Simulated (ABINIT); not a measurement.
The system is LaSe.

```
CELL_PARAMETERS angstrom
0.00000 3.03000 3.03000
3.03000 0.00000 3.03000
3.03000 3.03000 0.00000
ATOMIC_POSITIONS crystal
La 0.00000 0.00000 0.00000
Se 0.50000 0.50000 0.50000
```

Program: ABINIT 10.8.3 (patched build). Alike in all runs: no spin polarisation; cell as given; cutoff (eV) 680; smearing fermi-dirac 0.05 eV. Hardware: 1 thread of Arm Neoverse V1 (shared host).

Problem. Order these runs on this cell by their wall time, lowest first.
A. task band structure; level PBEsol; potentials or basis JTH PAW PBE v2.0; k mesh 8 × 8 × 8; mesh quality not flagged
B. task single point; level LDA; potentials or basis JTH PAW LDA v2.0; k mesh 3 × 3 × 3; mesh quality coarse
C. task single point; level PBE; potentials or basis JTH PAW PBE v2.0; k mesh 5 × 5 × 5; mesh quality not flagged

Solution. B (7.3 s), C (17 s), A (150 s).

Caveats: some runs use coarse meshes.
